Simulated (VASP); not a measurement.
RbCl:

```
CELL_PARAMETERS angstrom
3.74000 0.00000 0.00000
0.00000 3.74000 0.00000
0.00000 0.00000 3.74000
ATOMIC_POSITIONS crystal
Rb 0.00000 0.00000 0.00000
Cl 0.50000 0.50000 0.50000
```

Measurements of this composition are mostly on another form, of space group No. 225.

```yaml
Program: VASP 6.6.1
Task: relaxation of cell and atoms
Functional: LDA
Potentials_or_basis: VASP PAW LDA potentials, release 64 (Rb_sv, Cl)
Cutoff: 600 eV
k_mesh: 6 × 6 × 6
Occupations: gaussian, width 0.02 eV
Spin: no spin polarisation
```

At the start: pressure 1.2 GPa; volume 26.16 Å³/atom.

Problem. How do energy, volume and symmetry change on relaxing?

Solution. Over 4 steps the energy falls by 3.7 meV/atom and the volume is 27.22 Å³/atom (+4.1 %); space group Pm-3m (No. 221, to 0.05 Å).

The path:
| step | energy change (eV) | largest force (eV/Å) | pressure (GPa) | volume (Å³) |
| --- | --- | --- | --- | --- |
| 1 | 0.0000 | 0.0000 | 1.18 | 52.31 |
| 2 | -0.0068 | 0.0000 | 0.34 | 53.78 |
| 3 | -0.0074 | 0.0000 | -0.07 | 54.58 |
| 4 | -0.0074 | 0.0000 | -0.01 | 54.44 |

Final structure:
```cif
data_structure
_symmetry_space_group_name_H-M 'P 1'
_symmetry_Int_Tables_number 1
_cell_length_a 3.7901
_cell_length_b 3.7901
_cell_length_c 3.7901
_cell_angle_alpha 90.000
_cell_angle_beta 90.000
_cell_angle_gamma 90.000
_cell_volume 54.44
loop_
_atom_site_label
_atom_site_type_symbol
_atom_site_fract_x
_atom_site_fract_y
_atom_site_fract_z
_atom_site_occupancy
Rb1 Rb 0.00000 0.00000 0.00000 1
Cl1 Cl 0.50000 0.50000 0.50000 1
```

Cost: the LDA cell relaxation behind this (2 atoms in its input) took 19 s of wall time on one MPI rank of Intel Xeon Platinum 8488C (Sapphire Rapids). Launch command: `mpirun -np 1 vasp_std > vasp.out`. The host was shared with other jobs.
